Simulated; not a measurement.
Here is a calculation.

File input.yaml:

```yaml
crystal:
  lattice:
    - [0.0, 2.731, 2.731]
    - [2.731, 0.0, 2.731]
    - [2.731, 2.731, 0.0]
  atoms:
    - { symbol: Ca, position: [0.0, 0.0, 0.0] }
    - { symbol: F, position: [0.75, 0.75, 0.75] }
    - { symbol: F, position: [0.25, 0.25, 0.25] }
hamiltonian:
  xc: pbe
  pseudopotentials: { kind: paw, level: accurate }
kpoints:
  mp_grid: { grid: [8, 8, 8] }
scf:
  occupations: { method: fermi_dirac, width: 0.05 }
output:
  forces: true
  stress: true
  eigenvalues: true
```

Potentials or basis: built-in PAW earlier set.

Launch:

```bash
$ dft run input.yaml --threads 2 --pin off --max-ram 5632MiB --backend cpu --events-out ev --progress --plain --runs-dir out
```

(1) Estimate the band gap on the k mesh.

(2) Predict the pressure.

Answers

(1) 7.29 eV, indirect (least direct gap 7.55 eV).

(2) 2.2 GPa.

The PBE single point behind this (3 atoms in its input) took 1 s of wall time on 2 threads of AMD EPYC 9R45 (Zen 5), with a peak memory of 0.51 GiB. The host was shared, and the program was a development build.
